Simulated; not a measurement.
# Ti$_{2}$AlN: ideal shear of a crystal plane

Level of theory: DFT PBE, scalar-relativistic, plane waves, PAW. The runs took a 420 eV cutoff, a Γ-centred 15×15×3 mesh and Gaussian smearing (0.15 eV). No spin polarisation. Energies are free energies at this smearing, counted from the undisturbed cell; pressure is positive in compression.

Zero of the scan (relaxed at this level; with this scan's settings it stands at 0.1 GPa; it needn't be the usual structure):

```
CELL_PARAMETERS angstrom
-2.99348 0.00000 0.00000
-1.49674 -2.59243 0.00000
0.00000 0.00000 13.64578
ATOMIC_POSITIONS crystal
Ti 0.33333 0.33333 0.91757
Ti 0.66667 0.66667 0.41757
Ti 0.66667 0.66667 0.74723
Ti 0.33333 0.33333 0.24723
Al 0.33333 0.33333 0.58240
Al 0.66667 0.66667 0.08240
N 0.00000 0.00000 0.83240
N 0.00000 0.00000 0.33240
```

The cut lies on the cell's a–b face, a (0 0 1) plane (indices in the standard cell, whose axes needn't be the Cartesian ones shown) of area 7.76 Å², between layers 2.25 Å apart. Vector c is tilted by f times 1·a + 0·b (length 2.993 Å) with the atoms' Cartesian places fixed: one unrelaxed fault a cell. The traction is dγ/du, the slope of γ against the slip u in Å. Some rows repeat others by symmetry and weren't run.

```
     f  γ (mJ/m²) traction (GPa)
0.0000          0             0.0
0.1000        159            10.4
0.2000        602            18.5
0.3000       1216            21.4
0.4000       1797            15.5
0.5000       2041             0.0
0.6000       1797           -15.5
0.7000       1216           -21.4
0.8000        602           -18.5
0.9000        159           -10.4
```

Question: Read off the first barrier and the stress needed to climb it, and compare with Frenkel's sinusoid.

Answer: The first sampled maximum lies at f = 0.500, a slip of 1.50 Å, with γ ≈ 2041 mJ/m², which stands in for the unstable fault energy γ_us, and the steepest sampled slope before it is 21.4 GPa. A sinusoid γ = γ_us sin²(πu/λ) with its maximum there has λ = 2.99 Å and a largest slope πγ_us/λ = 21.4 GPa (1 mJ/m² per Å = 0.01 GPa). The stand-in is too high: the stress and forces give a traction of 28.5 GPa across the line at this point, so it is no saddle, and slip that bends off the line crosses lower.

Question: Is there a metastable fault on this line?

Answer: Apart from points where γ returns to about zero, no local minimum shows among the samples, so at this sampling the line offers no fault for a dislocation to split on; a fault can still lie off the line.

The cut is rigid; relaxing the faces lowers these energies and usually the stresses.

In a metal these slopes depend on the k mesh and the smearing.

Cost: 6 runs of about 11 core-minutes in all, on Arm Neoverse V1 (shared hosts).